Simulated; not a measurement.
# ZrS: a faulty run and its cure

The input below was meant for crystalline ZrS, with r2SCAN, plane waves and PAW.

```yaml
crystal:
  lattice:
    - [0.0, 2.625, 2.625]
    - [2.625, 0.0, 2.625]
    - [2.625, 2.625, 0.0]
  atoms:
    - { symbol: Zr, position: [0.0, 0.0, 0.0] }
    - { symbol: S, position: [0.5, 0.5, 0.5] }
basis:
  ecutwfc: 500
kpoints:
  mp_grid: { grid: [14, 14, 14] }
hamiltonian:
  xc: optb88
scf:
  occupations: { method: gaussian, width: 0.1 }
output:
  forces: true
  stress: true
  eigenvalues: true
```

Command:

```bash
dft run input.yaml --threads 1 --pin off --max-ram 2560MiB --backend cpu --events-out ev --progress --plain --runs-dir out
```

The program printed:

```text
Error: YAML parse error: error: line 14 column 7: hamiltonian.xc: unknown variant `optb88`, expected one of `lda`, `lda-pw`, `pw92`, `pbe`, `pbesol`, `rpbe`, `revpbe`, `blyp`, `pbe0`, `revpbe0`, `b3lyp`, `b3lyp5`, `hse06`, `wpbeh`, `hiss`, `lc_wpbe`, `cam_b3lyp`, `hf`, `r2scan`, `r2scanh`, `r2scan0`, `r2scan50`
  --> <input>:14:7
   |
12 |   mp_grid: { grid: [14, 14, 14] }
13 | hamiltonian:
14 |   xc: optb88
   |       ^ hamiltonian.xc: unknown variant `optb88`, expected one of `lda`, `lda-pw`, `pw92`, `pbe`, `pbesol`, `rpbe`, `revpbe`, `blyp`, `pbe0`, `revpbe0`, `b3lyp`, `b3lyp5`, `hse06`, `wpbeh`, `hiss`, `lc_wpbe`, `cam_b3lyp`, `hf`, `r2scan`, `r2scanh`, `r2scan0`, `r2scan50`
15 | scf:
16 |   occupations: { method: gaussian, width: 0.1 }
   |
```

Question: Name the fault and the cure.

Answer: The fault is a functional's name that the program doesn't know. The name isn't in the program's list. The cure is a listed name.

The change to the input:

```diff
 hamiltonian:
-  xc: optb88
+  xc: r2scan
```

Result of the mended run: a pressure of -1.98 GPa, no gap.

The mended run took 5.2 s on 1 thread of Intel(R) Xeon(R) Platinum 8559C (Emerald Rapids) (shared host), peak memory 0.53 GiB.